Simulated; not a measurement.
# ZrO2: Quadrupolar parameters

The cell is a refined structure from the COD, taken as it stands.

Space group P4_2/nmc:1 (No. 137); a = 3.5961, c = 5.1770 Å.

| site | Wyckoff | site symmetry | x | y | z |
| --- | --- | --- | --- | --- | --- |
| Zr | 2a | -4m2 | 0.0000 | 0.0000 | 0.0000 |
| O | 4d | 2mm. | 0.0000 | 0.5000 | 0.2030 |

One atom of each set is listed.

Method: Kohn–Sham DFT, PBE, plane waves and PAW, scalar-relativistic, 420 eV cutoff, Γ-centred 8×8×6 k-points, Fermi–Dirac smearing 0.02 eV.

Conventions: |V_zz| ≥ |V_yy| ≥ |V_xx|, η = (V_xx − V_yy)/V_zz, C_Q = eQV_zz/h.

⁹¹Zr: I = 5/2, Q = -176.0 mb; ¹⁷O: I = 5/2, Q = -25.58 mb. Nuclear quadrupole moments: year-2017 set (Pyykkö).

```tsv
site	atoms	first shell	V_xx, V_yy, V_zz (10²¹ V/m²)	η	C_Q (MHz)
Zr	2	8 O at 2.08–2.37 Å	-2.41, -2.41, 4.81	0.00	-20.5
O	4	4 Zr at 2.08–2.37 Å	-0.39, -0.50, 0.89	0.13	-0.549
```

An axis of threefold or higher order runs through Zr, so V_zz lies along it and η is zero.

At this cell the PBE pressure is 5 GPa, so with PBE the cell would grow if it were relaxed. Without spin–orbit coupling (the program notes it for Zr) the gradients can shift by some per cent, and by up to a factor of two, as the program warns.

The run behind this (6 atoms in its input) took 5.7 s on one thread of Intel Xeon 6975P-C (Granite Rapids), with a peak memory of 0.49 GiB. Command: `dft run input.yaml --threads 1 --pin off --max-ram 3072MiB --backend cpu --events-out ev --progress --plain --runs-dir out`. The host was shared with other jobs. The program was a development build.
